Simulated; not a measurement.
**CuPt: the effect of functional**

Crystal: CuPt.

```
CELL_PARAMETERS angstrom
1.35315 0.78124 4.21597
-1.35315 0.78124 4.21597
0.00000 -1.56249 4.21597
ATOMIC_POSITIONS crystal
Pt 0.50000 0.50000 0.50000
Cu 0.00000 0.00000 0.00000
```

The cell comes from a database or a generator and needn't be the stable form of this composition.

The cell isn't the ideal one: volume scaled by 0.98.

Alike in all runs:

| Quantity | Value |
| --- | --- |
| Program | unnamed code |
| Task | single point |
| Potentials or basis | built-in PAW |
| k mesh | 11 × 11 × 11 |
| Occupations | fermi-dirac, width 0.05 eV |
| Spin | no spin polarisation |

**Question.** One run gave: pressure 0.5 GPa. Which functional did it use?
A. LDA
B. r2SCAN
C. PBEsol

**Answer.** C.

```csv
functional,cutoff,pressure (GPa)
LDA,420 eV (not typed: the program's choice for these potentials),-5.4
PBEsol,420 eV (not typed: the program's choice for these potentials),0.5
r2SCAN,500 eV (not typed: the program's choice for these potentials),4.2
```

Caveats: the PAW data sets come from PBE, with cores solved anew for the run's functional, which leaves a small shift of forces and pressure.

Runs at the PBE level aren't shown here.

Wall times with 2 atoms in the input: LDA single point, 4.5 s; PBEsol single point, 4.8 s; r2SCAN single point, 7.9 s. They ran on one thread of Intel Xeon at 2.3 GHz. Each time covers all that its run computed. The hosts were shared, so the times are rough. The program was a development build.
